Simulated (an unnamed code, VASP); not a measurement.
## CaF2 (Fluorite) in VASP and in the unnamed code

```
Ca F
1.0
     0.00000    2.73100    2.73100
     2.73100    0.00000    2.73100
     2.73100    2.73100    0.00000
Ca F
1 2
Direct
  0.01836 0.99261 0.98939
  0.74299 0.75433 0.75807
  0.25247 0.23975 0.24184
```

Change from the starting cell: atoms moved at random, drawn with an rms of 0.05 Å.

Alike in both runs: task single point; functional PBE; k mesh 8 × 8 × 8; occupations fermi-dirac, width 0.05 eV; no spin polarisation.

|  | VASP | unnamed code |
| --- | --- | --- |
| version | VASP 6.6.1 | unnamed code |
| potentials or method | VASP PAW PBE potentials, release 64 (Ca_sv, F) | unnamed-code PAW |
| plane-wave cutoff (eV) | 520 | 420 |
| valence electrons in the cell | 24 | 24 |

```csv
,VASP,unnamed code,unnamed code less VASP
gap on the k mesh at the Fermi level (eV),7.25,7.27,+0.023
least direct gap on the mesh (eV),7.51,7.53,+0.022
pressure (GPa),2.8,2.5,-0.28
largest component of the traceless stress (GPa),1.03,0.94,-0.087
rms of the force components (eV/Å),0.204,0.197,-0.0072
```

Atom by atom the forces differ by 0.008 eV/Å (rms over components).

Caveats: the pressure holds a Pulay correction of +0.6 GPa for the finite cutoff (unnamed code). A k mesh can miss the band edges.

Time and hardware:

|  | VASP | unnamed code |
| --- | --- | --- |
| wall time | not given | 10 s |
| run on | 1 core | 1 thread |
| processor | Intel Xeon Platinum 8488C (Sapphire Rapids) | Intel Xeon at 2.3 GHz |
| launch command | `mpirun -np 1 vasp_std > vasp.out` | `dft run input.yaml --threads 1 --pin off --max-ram 3584MiB --backend cpu --events-out ev --progress --plain --runs-dir out` |

Each run was timed once on a shared host, so it is rough. A time includes anything else that the run computed. The unnamed code was a development build. These times show the scale of the cost.
